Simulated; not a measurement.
**SrO: checking an input**

SrO is taken as an experimental structure (space group Fm-3m), 2 atoms in the cell. Source: COD entry 7200689; it may be a high-temperature, high-pressure or metastable form.

Method: DFT, PBE, PAW, plane waves, scalar-relativistic.

```yaml
crystal:
  lattice:
    - [0.0, 2.58066, 2.58066]
    - [2.58066, 0.0, 2.58066]
    - [2.58066, 2.58066, 0.0]
  atoms:
    - { symbol: Sr, position: [0.0, 0.0, 0.0] }
    - { symbol: O, position: [0.5, 0.5, 0.5] }
hamiltonian:
  xc: pbe
  pseudopotentials: { kind: paw }
basis:
  ecutwfc: 420
kpoints:
  mp_grid: { grid: [6, 6, 6] }
scf:
  occupations: { method: fermi_dirac, width: 0.1 }
  lower_state_search: "off"
  n_extra_bands: 0
  max_iter: 80
output:
  forces: true
  stress: true
```

Gaps of semilocal functionals run low against measured ones.

Command:
```sh
dft run input.yaml --threads 2 --pin off --max-ram 5120MiB --backend cpu --events-out ev --progress --plain --runs-dir out
```

Machine: 2 threads of Arm Neoverse V1, on a shared host.

Task: Does the program run this input?

Result: No, it refuses it: inconsistent input (scf.n_extra_bands, scf.occupations.method): n_bands = 8 leaves no empty band above the 8 bands per channel that the deck's 16 electrons occupy, and the occupations search for the Fermi level (a smearing at a finite width, or tetrahedra): a level found among occupied bands alone can fill a metal as an insulator [...]

Task: What has to change?

Result: The setting at fault is “0 bands beyond the filled ones”: with Fermi–Dirac smearing of 0.1 eV and the automatic number of bands the same cell converges in 7 iterations, with a gap of 3.32 eV on the k-mesh. Changes that cure it: 12 bands beyond the filled ones (9 iterations).
